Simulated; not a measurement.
KFeF3:

```
CELL_PARAMETERS angstrom
4.11980 0.00000 0.00000
0.00000 4.11980 0.00000
0.00000 0.00000 4.11980
ATOMIC_POSITIONS crystal
Fe 0.00000 0.00000 0.00000
K 0.50000 0.50000 0.50000
F 0.00000 0.00000 0.50000
F 0.00000 0.50000 0.00000
F 0.50000 0.00000 0.00000
```

```yaml
Program: an electronic-structure code
Task: relaxation of cell and atoms
Functional: PBE
Potentials_or_basis: built-in PAW
Cutoff: "420 eV (not typed: the program's choice for these potentials)"
k_mesh: 5 × 5 × 5
Occupations: fermi-dirac, width 0.05 eV
Spin: collinear spin, ferromagnetic start
Starting_moments: "[3.0, 0.0, 0.0, 0.0, 0.0] μB"
```

At the start: volume 13.98 Å³/atom.

Question: How do energy, volume and symmetry change on relaxing?

Answer: It ends after 6 steps and the volume is 14.40 Å³/atom (+3.0 %); space group Pm-3m (No. 221, to 0.05 Å); moment 4.00 μB per cell.

The path:
| step | energy change (eV) | largest force (eV/Å) | volume (Å³) |
| --- | --- | --- | --- |
| 1 | 0.0000 | 0.0000 | 69.92 |
| 2 | -0.0071 | 0.0000 | 71.15 |
| 3 | -0.0066 | 0.0000 | 71.80 |
| 4 | -0.0135 | 0.0000 | 71.80 |
| 5 | -0.0130 | 0.0000 | 72.00 |
| 6 | -0.0139 | 0.0000 | 72.00 |

Final structure:
```yaml
crystal:
  lattice:
    - [4.16014, 0.00000, 0.00000]
    - [0.00000, 4.16014, 0.00000]
    - [0.00000, 0.00000, 4.16014]
  atoms:
    - { symbol: Fe, position: [0.00000, 0.00000, 0.00000] }
    - { symbol: K, position: [0.50000, 0.50000, 0.50000] }
    - { symbol: F, position: [0.00000, 0.00000, 0.50000] }
    - { symbol: F, position: [0.00000, 0.50000, 0.00000] }
    - { symbol: F, position: [0.50000, 0.00000, 0.00000] }
```

Caveat: the plane-wave basis is chosen anew once the cell has moved, so the energies of steps on either side of that aren't comparable; the pressure holds a Pulay correction of +0.5 GPa for the finite cutoff; a cell with one magnetic atom can't hold antiferromagnetic order, which such compounds often take.

Run time: the PBE cell relaxation behind this (5 atoms in its input) took 24 s of wall time on 2 threads of AMD EPYC 7571, with a peak memory of 0.39 GiB. Launch command: `dft run input.yaml --threads 2 --pin off --max-ram 5632MiB --backend cpu --events-out ev --progress --plain --runs-dir out`. The host was shared, and the program was a development build.
